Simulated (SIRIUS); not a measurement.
# SnP (Fm-3m) in SIRIUS: equation of state

How stiff is SnP in PBE, and what volume does it want? The cell is scaled to several volumes.

Everything below comes from runs of SIRIUS 7.12.0. Logs are shortened: lines on timing, memory, paths and dates and some standing lists are left out, and cuts for length are marked. The log counts tension as positive stress, the text compression.

### 1 The structure

Symmetry: Fm-3m, No. 225, cubic system. The conventional cell has a = 5.559 Å, b = 5.559 Å, c = 5.559 Å, α = 90.00°, β = 90.00°, γ = 90.00°. Around Sn (site symmetry m-3m) lie 6 P at 2.78 Å. P (site symmetry m-3m) has 6 Sn at 2.78 Å as nearest neighbours.

The cell comes from a database or a generator and needn't be the stable form of this composition.

### 2 Equation of state, PBE, 20.18 Å³/atom (volume scaled by 0.94)

The input, sirius.json:

```json
{
  "control": {
    "processing_unit": "cpu",
    "std_evp_solver_name": "lapack",
    "gen_evp_solver_name": "lapack",
    "verbosity": 2,
    "print_forces": false,
    "ortho_rf": true,
    "use_second_variation": true,
    "rmt_max": 3.0,
    "num_bands_to_print": 24,
    "save_wf": true
  },
  "parameters": {
    "electronic_structure_method": "full_potential_lapwlo",
    "xc_functionals": ["XC_GGA_X_PBE", "XC_GGA_C_PBE"],
    "core_relativity": "dirac",
    "valence_relativity": "iora",
    "num_fv_states": 25,
    "smearing": "fermi_dirac",
    "smearing_width": 0.0018374661,
    "pw_cutoff": 20,
    "gk_cutoff": 3.41,
    "lmax_apw": 10,
    "lmax_rho": 8,
    "lmax_pot": 8,
    "num_mag_dims": 0,
    "auto_rmt": 0,
    "ngridk": [8, 8, 8],
    "shiftk": [0, 0, 0],
    "num_dft_iter": 80,
    "energy_tol": 1e-07,
    "density_tol": 1e-05,
    "use_symmetry": true
  },
  "settings": {"tol_ne": 1e-10},
  "iterative_solver": {"type": "exact"},
  "mixer": {"type": "anderson", "beta": 0.5, "max_history": 8},
  "unit_cell": {
    "lattice_vectors": [[0.0, 5.1449669812, 5.1449669812], [5.1449669812, 0.0, 5.1449669812], [5.1449669812, 5.1449669812, 0.0]],
    "atom_types": ["P", "Sn"],
    "atom_files": {"P": "P.json", "Sn": "Sn.json"},
    "atoms": {"P": [[0.0, 0.0, 0.0]], "Sn": [[0.5, 0.5, 0.5]]}
  }
}
```

The input, P.json:

```json
{
  "name": "phosphorus",
  "symbol": "P",
  "number": 15,
  "mass": 30.973762,
  "rmin": 1e-06,
  "rmt": 2.29,
  "nrmt": 800,
  "rinf": 15.16,
  "core": "1s",
  "valence": [
    {"basis": [{"enu": 0.05, "dme": 0, "n": 0, "auto": 0}, {"enu": 0.05, "dme": 1, "n": 0, "auto": 0}]},
    {"l": 0, "n": 1, "basis": [{"enu": 0.0455, "dme": 0, "n": 0, "auto": 0}]},
    {"l": 1, "n": 2, "basis": [{"enu": 0.15, "dme": 0, "n": 0, "auto": 0}]},
    {"l": 2, "n": 3, "basis": [{"enu": 0.15, "dme": 0, "n": 0, "auto": 0}]},
    {"l": 3, "n": 4, "basis": [{"enu": 0.15, "dme": 0, "n": 0, "auto": 0}]}
  ],
  "lo": [
    {
      "l": 0,
      "basis": [{"enu": 0.0455, "dme": 0, "n": 0, "auto": 0}, {"enu": 0.0455, "dme": 1, "n": 0, "auto": 0}]
    },
    {
      "l": 0,
      "basis": [{"enu": 0.0455, "dme": 1, "n": 0, "auto": 0}, {"enu": 0.0455, "dme": 2, "n": 0, "auto": 0}]
    },
    {
      "l": 0,
      "basis": [{"enu": -6.0006, "dme": 0, "n": 2, "auto": 1}, {"enu": -6.0006, "dme": 1, "n": 2, "auto": 1}]
    },
    {
      "l": 0,
      "basis": [{"enu": 0.0455, "dme": 0, "n": 0, "auto": 0}, {"enu": 2.3338, "dme": 0, "n": 0, "auto": 0}]
    },
    {"l": 1, "basis": [{"enu": 0.15, "dme": 0, "n": 0, "auto": 0}, {"enu": 0.15, "dme": 1, "n": 0, "auto": 0}]},
    {
      "l": 1,
      "basis": [{"enu": -4.2188, "dme": 0, "n": 2, "auto": 1}, {"enu": -4.2188, "dme": 1, "n": 2, "auto": 1}]
    },
    {
      "l": 1,
      "basis": [{"enu": -4.2188, "dme": 1, "n": 2, "auto": 1}, {"enu": 0.15, "dme": 0, "n": 0, "auto": 0}]
    },
    {"l": 1, "basis": [{"enu": 0.15, "dme": 0, "n": 0, "auto": 0}, {"enu": 3.6587, "dme": 0, "n": 0, "auto": 0}]},
    {"l": 2, "basis": [{"enu": 0.15, "dme": 0, "n": 0, "auto": 0}, {"enu": 0.15, "dme": 1, "n": 0, "auto": 0}]},
    {"l": 2, "basis": [{"enu": 0.15, "dme": 1, "n": 0, "auto": 0}, {"enu": 0.15, "dme": 2, "n": 0, "auto": 0}]},
    {"l": 2, "basis": [{"enu": 0.15, "dme": 0, "n": 0, "auto": 0}, {"enu": 3.1248, "dme": 0, "n": 0, "auto": 0}]},
    {"l": 3, "basis": [{"enu": 0.15, "dme": 0, "n": 0, "auto": 0}, {"enu": 0.15, "dme": 1, "n": 0, "auto": 0}]}
  ],
  "free_atom": [... radial grid and density of the free atom, the start of the SCF ...]
}
```

The input, Sn.json:

```json
{
  "name": "tin",
  "symbol": "Sn",
  "number": 50,
  "mass": 118.71,
  "rmin": 1e-06,
  "rmt": 2.54,
  "nrmt": 800,
  "rinf": 17.22,
  "core": "1s2s2p3s3p3d",
  "valence": [
    {"basis": [{"enu": 0.05, "dme": 0, "n": 0, "auto": 0}, {"enu": 0.05, "dme": 1, "n": 0, "auto": 0}]},
    {"l": 0, "n": 1, "basis": [{"enu": 0.073, "dme": 0, "n": 0, "auto": 0}]},
    {"l": 1, "n": 2, "basis": [{"enu": 0.15, "dme": 0, "n": 0, "auto": 0}]},
    {"l": 2, "n": 3, "basis": [{"enu": 0.15, "dme": 0, "n": 0, "auto": 0}]},
    {"l": 3, "n": 4, "basis": [{"enu": 0.15, "dme": 0, "n": 0, "auto": 0}]}
  ],
  "lo": [
    {"l": 0, "basis": [{"enu": 0.073, "dme": 0, "n": 0, "auto": 0}, {"enu": 0.073, "dme": 1, "n": 0, "auto": 0}]},
    {
      "l": 0,
      "basis": [{"enu": -4.6045, "dme": 0, "n": 4, "auto": 1}, {"enu": -4.6045, "dme": 1, "n": 4, "auto": 1}]
    },
    {
      "l": 0,
      "basis": [{"enu": -4.6045, "dme": 1, "n": 4, "auto": 1}, {"enu": 0.073, "dme": 0, "n": 0, "auto": 0}]
    },
    {"l": 0, "basis": [{"enu": 0.073, "dme": 0, "n": 0, "auto": 0}, {"enu": 2.553, "dme": 0, "n": 0, "auto": 0}]},
    {"l": 1, "basis": [{"enu": 0.15, "dme": 0, "n": 0, "auto": 0}, {"enu": 0.15, "dme": 1, "n": 0, "auto": 0}]},
    {
      "l": 1,
      "basis": [{"enu": -2.9943, "dme": 0, "n": 4, "auto": 1}, {"enu": -2.9943, "dme": 1, "n": 4, "auto": 1}]
    },
    {
      "l": 1,
      "basis": [{"enu": -2.9943, "dme": 1, "n": 4, "auto": 1}, {"enu": 0.15, "dme": 0, "n": 0, "auto": 0}]
    },
    {"l": 1, "basis": [{"enu": 0.15, "dme": 0, "n": 0, "auto": 0}, {"enu": 3.002, "dme": 0, "n": 0, "auto": 0}]},
    {"l": 2, "basis": [{"enu": 0.15, "dme": 0, "n": 0, "auto": 0}, {"enu": 0.15, "dme": 1, "n": 0, "auto": 0}]},
    {
      "l": 2,
      "basis": [{"enu": -0.6616, "dme": 0, "n": 4, "auto": 1}, {"enu": -0.6616, "dme": 1, "n": 4, "auto": 1}]
    },
    {
      "l": 2,
      "basis": [{"enu": -0.6616, "dme": 1, "n": 4, "auto": 1}, {"enu": 0.15, "dme": 0, "n": 0, "auto": 0}]
    },
    {"l": 2, "basis": [{"enu": 0.15, "dme": 0, "n": 0, "auto": 0}, {"enu": 3.374, "dme": 0, "n": 0, "auto": 0}]},
    {"l": 3, "basis": [{"enu": 0.15, "dme": 0, "n": 0, "auto": 0}, {"enu": 0.15, "dme": 1, "n": 0, "auto": 0}]},
    {"l": 3, "basis": [{"enu": 0.15, "dme": 0, "n": 0, "auto": 0}, {"enu": 2.847, "dme": 0, "n": 0, "auto": 0}]}
  ],
  "free_atom": [... radial grid and density of the free atom, the start of the SCF ...]
}
```

The input, sirius_start.json:

```json
{
  "control": {
    "processing_unit": "cpu",
    "std_evp_solver_name": "lapack",
    "gen_evp_solver_name": "lapack",
    "verbosity": 1,
    "print_forces": false,
    "ortho_rf": true,
    "use_second_variation": true,
    "rmt_max": 3.0,
    "num_bands_to_print": 24,
    "save_wf": false
  },
  "parameters": {
    "electronic_structure_method": "full_potential_lapwlo",
    "xc_functionals": ["XC_LDA_X", "XC_LDA_C_PW"],
    "core_relativity": "dirac",
    "valence_relativity": "iora",
    "num_fv_states": 25,
    "smearing": "fermi_dirac",
    "smearing_width": 0.0055123983,
    "pw_cutoff": 20,
    "gk_cutoff": 2.72,
    "lmax_apw": 10,
    "lmax_rho": 8,
    "lmax_pot": 8,
    "num_mag_dims": 0,
    "auto_rmt": 0,
    "ngridk": [3, 3, 3],
    "shiftk": [0, 0, 0],
    "num_dft_iter": 30,
    "energy_tol": 0.01,
    "density_tol": 0.05,
    "use_symmetry": true
  },
  "settings": {"tol_ne": 1e-10},
  "iterative_solver": {"type": "exact"},
  "mixer": {"type": "anderson", "beta": 0.5, "max_history": 8},
  "unit_cell": {
    "lattice_vectors": [[0.0, 5.1449669812, 5.1449669812], [5.1449669812, 0.0, 5.1449669812], [5.1449669812, 5.1449669812, 0.0]],
    "atom_types": ["P", "Sn"],
    "atom_files": {"P": "P.json", "Sn": "Sn.json"},
    "atoms": {"P": [[0.0, 0.0, 0.0]], "Sn": [[0.5, 0.5, 0.5]]}
  }
}
```

Potentials or basis: all-electron FP-LAPW, apw+lo standard.

Command:

```sh
OMP_NUM_THREADS=1 sirius.scf --input=sirius_start.json --output=start.json
OMP_NUM_THREADS=1 sirius.scf --input=sirius.json --output=output.json --task=1
```

Log:

```text
[info] SIRIUS version : 7.12.0
[info] number of MPI ranks           : 1
[info] MPI grid                      : 1 1
[info] maximum number of OMP threads : 1
[fft] FFT context for density and potential
[fft] =====================================
[fft]   plane wave cutoff                     : 20
[fft]   grid size                             : 50 50 50   total : 125000
[fft]   grid limits                           : -24 25   -24 25   -24 25
[fft]   number of G-vectors within the cutoff : 36685
[fft]   number of G-shells                    : 982
[fft] FFT context for coarse grid
[fft] =====================================
[fft]   plane wave cutoff                     : 6.82
[fft]   grid size                             : 18 18 18   total : 5832
[fft]   grid limits                           : -8 9   -8 9   -8 9
[fft]   number of G-vectors within the cutoff : 1459
[fft]   number of G-shells                    : 59
[unit cell] lattice vectors
[unit cell]   a1 :       0.0000000000      5.1449669812      5.1449669812
[unit cell]   a2 :       5.1449669812      0.0000000000      5.1449669812
[unit cell]   a3 :       5.1449669812      5.1449669812      0.0000000000
[unit cell] reciprocal lattice vectors
[unit cell]   b1 :      -0.6106147357      0.6106147357      0.6106147357
[unit cell]   b2 :       0.6106147357     -0.6106147357      0.6106147357
[unit cell]   b3 :       0.6106147357      0.6106147357     -0.6106147357
[unit cell] unit cell volume :       272.38160303 [a.u.^3]
[unit cell] 1/sqrt(omega)    :         0.06059142
[unit cell] MT volume        :       118.94510866 (43.67%)
[unit cell] IT volume        :       153.43649437 (56.33%)
[unit cell] number of atom types : 2
[unit cell] type id : 0 symbol :  P mt_radius :   2.290000 num_atoms : 1
[unit cell] type id : 1 symbol : Sn mt_radius :   2.540000 num_atoms : 1
[unit cell] total number of atoms : 2
[unit cell] number of symmetry classes : 2
[... 367 lines left out ...]
[diagonalize] ik:    4   -5.916036   -4.486774   -4.096534   -4.096534   -4.096534   -2.861633   -2.861624   -2.861624   -0.520388   -0.520388   -0.519071   -0.517727   -0.517727   -0.131359   -0.055186    0.240531    0.240531    0.316902    0.323816    0.323816    0.390508    0.651473    0.651473    0.651782
[diagonalize] ...
[diagonalize] ik:   24   -5.916036   -4.486774   -4.096534   -4.096534   -4.096534   -2.861631   -2.861626   -2.861626   -0.521563   -0.519574   -0.519189   -0.517722   -0.517470   -0.129716    0.028347    0.114737    0.124588    0.225537    0.407253    0.448099    0.542263    0.564070    0.691815    0.713388
[diagonalize] ik:   25   -5.916036   -4.486774   -4.096534   -4.096534   -4.096534   -2.861631   -2.861629   -2.861626   -0.521505   -0.519414   -0.519117   -0.518077   -0.517318   -0.101944   -0.002962    0.081046    0.117985    0.265326    0.402988    0.451357    0.528675    0.579447    0.639757    0.725715
[diagonalize] ik:   26   -5.916036   -4.486774   -4.096534   -4.096534   -4.096534   -2.861631   -2.861629   -2.861625   -0.521170   -0.519626   -0.518633   -0.518448   -0.517490   -0.109582   -0.008625    0.085197    0.139482    0.298797    0.360372    0.485978    0.490235    0.589698    0.600547    0.700551
[diagonalize] ik:   27   -5.916036   -4.486774   -4.096535   -4.096534   -4.096534   -2.861632   -2.861629   -2.861627   -0.522036   -0.519701   -0.519015   -0.517598   -0.517153   -0.098332    0.035505    0.045136    0.114523    0.214373    0.398657    0.479680    0.574243    0.593606    0.692135    0.732380
[diagonalize] ik:   28   -5.916036   -4.486774   -4.096534   -4.096533   -4.096533   -2.861628   -2.861628   -2.861625   -0.521481   -0.519373   -0.518634   -0.518634   -0.517090   -0.091822    0.007641    0.074822    0.074822    0.309041    0.370212    0.483298    0.483298    0.633808    0.633808    0.740504
[generate_core_charge_density] atom class : 0
[generate_core_charge_density]   n,l,k : 1 0 1  energy :         -76.11713026
[generate_core_charge_density] atom class : 1
[generate_core_charge_density]   n,l,k : 1 0 1  energy :       -1065.18186535
[generate_core_charge_density]   n,l,k : 2 0 1  energy :        -160.39928372
[generate_core_charge_density]   n,l,k : 2 1 1  energy :        -149.79745914
[generate_core_charge_density]   n,l,k : 2 1 2  energy :        -141.32033007
[generate_core_charge_density]   n,l,k : 3 0 1  energy :         -30.60729517
[generate_core_charge_density]   n,l,k : 3 1 1  energy :         -26.30103193
[generate_core_charge_density]   n,l,k : 3 1 2  energy :         -24.75288431
[generate_core_charge_density]   n,l,k : 3 2 2  energy :         -17.14428081
[generate_core_charge_density]   n,l,k : 3 2 3  energy :         -16.82469246
[... 21 lines left out ...]
[find] valence_eval_sum               :     -66.98100602
[find] core_eval_sum                  :   -3850.38269971
[find] kinetic energy                 :    6847.41879772
[find] enuc                           :   -7920.52433075
[find] <rho|V^{XC}>                   :    -245.84019838
[find] <rho|E^{XC}>                   :    -188.60647752
[find] <mag|B^{XC}>                   :       0.00000000
[find] <rho|V^{H}>                    :  -10518.94230506
[find] smearing (-TS)                 :      -0.00028697
[find] SCF correction                 :       0.00012904
[find] Total energy                   :   -6521.18303404 (Ha),  -13042.36606808 (Ry)
[find] Free energy (E-TS)             :   -6521.18332101 (Ha),  -13042.36664201 (Ry)
[find] band gap (eV)                  :       0.00000000
[find] Efermi                         :       0.28054292
[find] iteration : 6, RMS (target) : 6.5615e-06 (1.0000e-05) , energy difference (target) : 5.5419e-08 (1.0000e-07)
[find] converged after 7 SCF iterations!
[find] Charges and magnetic moments
[find] --------------------------------------------------------------------------------
[find] atom      charge    core leakage
[find] --------------------------------------------------------------------------------
[find]    0   13.602123    0.000000e+00
[find]    1   48.010724    8.149335e-11
[find] total core leakage    : 8.14933499e-11
[find] interstitial charge   : 3.387151
[find] total charge          : 64.999998
[find] Energy
[find] --------------------------------------------------------------------------------
[find] valence_eval_sum               :     -66.98100602
[find] core_eval_sum                  :   -3850.38269971
[find] kinetic energy                 :    6847.41879772
[find] enuc                           :   -7920.52433075
[find] <rho|V^{XC}>                   :    -245.84019838
[find] <rho|E^{XC}>                   :    -188.60647752
[find] <mag|B^{XC}>                   :       0.00000000
[find] <rho|V^{H}>                    :  -10518.94230506
[find] smearing (-TS)                 :      -0.00028697
[find] SCF correction                 :       0.00012904
[find] Total energy                   :   -6521.18303404 (Ha),  -13042.36606808 (Ry)
[find] Free energy (E-TS)             :   -6521.18332101 (Ha),  -13042.36664201 (Ry)
[find] band gap (eV)                  :       0.00000000
[find] Efermi                         :       0.28054292
```

It took 37 s on 1 thread of Arm Neoverse V2, shared host; peak memory 0.42 GiB.

Results:

- Free energy: -177450.4381 eV
- Band gap on the k mesh: none (metal or under the smearing width)
- All electrons inside the program's atomic spheres: Sn 48.01; P 13.60 (radii P 2.29, Sn 2.54 bohr)

(Continued in part 2 of 4.)
